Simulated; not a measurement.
# AlNi₂ (P-3m1) under several functionals

Plane-wave DFT with scalar-relativistic PAW potentials. The same structure was relaxed (cell and atoms, symmetry kept) in separate runs at each level. Whether it is the stable form of this composition wasn't checked. No spin polarisation.

```csv
level,cutoff (eV),k mesh,V (Å³/atom),a (Å),c (Å),B0 (GPa)
LDA,420,12×12×8,10.832,3.932,4.854,–
PBEsol,420,12×12×8,11.188,3.975,4.906,190
PBE+D3(BJ),420,12×12×8,11.199,3.976,4.908,–
PBE,420,12×12×8,11.619,4.024,4.971,171
```

Task: Where does r2SCAN (500 eV, k mesh 12×12×8) fall?

Result: V (Å³/atom) 11.217, a (Å) 3.979, c (Å) 4.909. Its volume is between those of PBE+D3(BJ) and PBE. The usual order of volumes, LDA < PBEsol < PBE, holds here (10.832, 11.188, 11.619 Å³/atom). As a rule LDA overbinds; PBEsol, built on the gradient expansion of slowly varying densities, lies between LDA and PBE; PBE's stronger gradient term for exchange weakens bonds. Adding D3 to PBE changes the volume by -3.6 %; the term is attractive, so it pulls cells in. In metals the pairwise form ignores screening by the conduction electrons, so it can pull in too far. r2SCAN lies 3.5 % under PBE in volume. B0 goes from 189.7 to 170.9 GPa as the volume grows by 3.9 %; on one curve with B' = 4.5 the volume alone, B ∝ V^(−B'), would give 160.0 GPa, and the rest of the difference is the functional's own stiffness.

Timing: 16 of the runs behind this (inputs of 6 atoms) needed 55 s to 10 min of wall time each (median 73 s), on 1 to 2 threads of various AMD EPYC and Arm Neoverse processors. Among them: LDA cell relaxation, 55 s on 2 threads; r2SCAN cell relaxation, 10 min on one thread. The times give a sense of scale, and aren't a controlled comparison. The hosts were shared, and the program was a development build.
